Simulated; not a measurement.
# PIr2: straining the crystal, a stretch of c alone

An exercise on one series of results from a longer session: the logs are not shown, and one member is left open.

Method: DFT PBEsol, scalar-relativistic, plane waves, PAW.

2 further runs of the same task are left out: 2 set aside as unsound or not needed.

## The system as given

It takes space group Fm-3m (No. 225, cubic). Conventional cell: a = 5.533 Å, b = 5.533 Å, c = 5.533 Å, α = 90.00°, β = 90.00°, γ = 90.00°. Around P (site symmetry m-3m) lie 8 Ir at 2.40 Å. Around Ir (site symmetry -43m) lie 4 P at 2.40 Å.

As a file:

```
CELL_PARAMETERS angstrom
2.76634 2.76634 0.00000
-2.76634 2.76634 0.00000
0.00000 0.00000 5.53268
ATOMIC_POSITIONS crystal
P 0.00000 0.00000 0.00000
P 0.50000 0.50000 0.50000
Ir 0.00000 0.50000 0.75000
Ir 0.50000 0.00000 0.75000
Ir 0.50000 0.00000 0.25000
Ir 0.00000 0.50000 0.25000
```

The unstrained cell comes from an earlier run at this level (6 atoms, E(σ→0) -48678.8382 eV, gap none (metal)).

The first run:

input.yaml

```yaml
crystal:
  lattice:
    - [2.7663420375, 2.7663420375, 0.0]
    - [-2.7663420375, 2.7663420375, 0.0]
    - [0.0, 0.0, 5.4496938139]
  atoms:
    - { symbol: P, position: [0.0, 0.0, 0.0] }
    - { symbol: P, position: [0.5, 0.5, 0.5] }
    - { symbol: Ir, position: [0.0, 0.5, 0.75] }
    - { symbol: Ir, position: [0.5, 0.0, 0.75] }
    - { symbol: Ir, position: [0.5, 0.0, 0.25] }
    - { symbol: Ir, position: [0.0, 0.5, 0.25] }
basis:
  ecutwfc: 420
kpoints:
  mp_grid: { grid: [10, 10, 6] }
hamiltonian:
  xc: pbesol
scf:
  occupations: { method: gaussian, width: 0.1 }
output:
  forces: true
  stress: true
  eigenvalues: true
```

Launch:

```
$ dft run input.yaml --threads 1 --pin off --max-ram 2560MiB --backend cpu --events-out ev --progress --plain --runs-dir out
```

Steps of the session up to this table: The cell strained by -1.5 %; At +1.5 %; Strain -3.0 %; At +3.0 %; At -4.5 %; At +4.5 %.

One of the session's tables, all rows but one given; the rest of the session is left out.

It belongs to the step «Energy and stress against strain (a metal throughout)». Lengths are those of the vectors of the cell that was run; stresses in GPa:

| strain (%) | ΔE (meV/atom) | c (Å) |
| --- | --- | --- |
| -4.5 | 62.4 | 5.284 |
| -3.0 | ? | ? |
| -1.5 | 5.8 | 5.450 |
| +0.0 | 0.0 | 5.533 |
| +1.5 | 6.5 | 5.616 |
| +3.0 | 23.4 | 5.699 |
| +4.5 | 49.4 | 5.782 |

**Question.** Estimate the row for strain (%) = -3.0.

Worked estimate for «ΔE (meV/atom)». A straight line through the neighbours (-4.5, 62.4) and (-1.5, 5.8) gives 62.4 + (5.8 − 62.4) × (-3.0 + 4.5) / (-1.5 + 4.5) = 34.1; a parabola fitted to 3 rows on both sides gives 26.6.

As computed: ΔE (meV/atom): 25.9; c (Å): 5.367. In «ΔE (meV/atom)» the line misses by +8.2 and the parabola by +0.7.

ΔE is over the unstrained cell. Stress in GPa, positive in compression, on the Cartesian axes of the input. 

Run times: 7 of the runs behind this (PBEsol single point; inputs of 6 atoms) took 7.5 to 9.3 s of wall time each (median 7.6 s), on one thread of Intel Xeon 6975P-C (Granite Rapids). The hosts were shared, so the times are rough. The program was a development build.
